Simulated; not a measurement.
LiTiTe₂ (P-3m1): the volume from the results

```
Li Ti Te
1.0
     4.00215    0.00000    0.00000
    -2.00107    3.46596    0.00000
     0.00000    0.00000    6.87855
Li Ti Te
1 1 2
Direct
  0.00000 0.00000 0.50000
  0.00000 0.00000 0.00000
  0.33333 0.66667 0.23864
  0.66667 0.33333 0.76136
```

The reference geometry is a structure from the Materials Project; nothing is relaxed.

Functional, mesh and filling: PBE, 10×10×5 k mesh, Fermi–Dirac smearing of 0.05 eV. PAW means the program on its default frozen-core files. Site moments are integrated in spheres about the atoms. Start moments (μB): Ti2 1.

The cell is scaled evenly, and every run starts from the same moments. Some of the runs:

```csv
V/V₀,cell moment (μB),largest site moment (μB),F − F(V₀) (meV/atom),pressure (GPa)
0.7,0.00,0.00,609,38.0
1,0.90,0.79,0,-0.3
1.2,1.00,0.99,118,-6.6
```

**Question.** Another run of the series gave cell moment (μB) = 1.00, largest site moment (μB) = 0.94, F − F(V₀) (meV/atom) = 49, pressure (GPa) = -4.8. At which V/V₀ was it made?
A. 0.76
B. 1.06
C. 0.82
D. 0.94
E. 0.88
F. 1.12

**Answer.** F. V/V₀ = 1.12.

**Question.** Another run of the series gave cell moment (μB) = 0.98, largest site moment (μB) = 0.89, F − F(V₀) (meV/atom) = 15, pressure (GPa) = -2.9. At which V/V₀ was it made?
A. 1.12
B. 0.82
C. 0.88
D. 0.76
E. 0.94
F. 1.06

**Answer.** F. V/V₀ = 1.06.

The whole series:

| V/V₀ | cell moment (μB) | largest site moment (μB) | F − F(V₀) (meV/atom) | pressure (GPa) |
| --- | --- | --- | --- | --- |
| 0.7 | 0.00 | 0.00 | 609 | 38.0 |
| 0.76 | 0.00 | 0.00 | 334 | 24.3 |
| 0.82 | 0.33 | 0.25 | 162 | 14.8 |
| 0.88 | 0.55 | 0.44 | 61 | 8.1 |
| 0.94 | 0.73 | 0.62 | 12 | 3.2 |
| 1 | 0.90 | 0.79 | 0 | -0.3 |
| 1.06 | 0.98 | 0.89 | 15 | -2.9 |
| 1.12 | 1.00 | 0.94 | 49 | -4.8 |
| 1.2 | 1.00 | 0.99 | 118 | -6.6 |

Under strong compression frozen cores are worth checking against an all-electron run. Spin–orbit coupling is left out although heavy atoms are present. These are results for the start and cell typed. The real compound can order otherwise, in a larger cell, or not at all, since semilocal functionals without spin fluctuations often overstate magnetism; near a collapse of the moment, mesh and smearing move it by tens of per cent.

Time and hardware: 9 timed runs behind this (inputs of 4 atoms) took 9.8 to 14 s of wall time each (median 11 s), on 2 threads of Arm Neoverse V2. Launch command: `dft run input.yaml --threads 2 --pin off --max-ram 6144MiB --backend cpu --events-out ev --progress --plain --runs-dir out`. The hosts were shared with other jobs. The program was a development build.
